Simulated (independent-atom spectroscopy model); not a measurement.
Simulated microprobe data: single-scattering Monte Carlo (8000 tracks, Dirac elastic cross sections, Joy-Luo stopping), k-ratios against notional pure-element standards, absorption on the way out, no fluorescence or Coster-Kronig feeding. H to Be give no line.

Question: At 20 keV and take-off angle 40° a compound of density 7.754 g/cm³ gives the k-ratios Dy Lα 0.784, S Kα 0.105. It holds only these elements. What is its simplest formula?

Answer: The composition follows by iterating the matrix correction: DyS, with mass fractions Dy 83.5 %, S 16.5 %. The matrix corrections, mass fraction over k-ratio, are Dy 1.07, S 1.57; the escaping fractions of the generated X-rays are Dy 0.93, S 0.45.

Run: 0.87 s of CPU time on 1 thread of Intel(R) Xeon(R) Processor @ 2.60GHz (shared host), peak memory 0.87 GiB. The time includes the standards where they had not yet been cached.
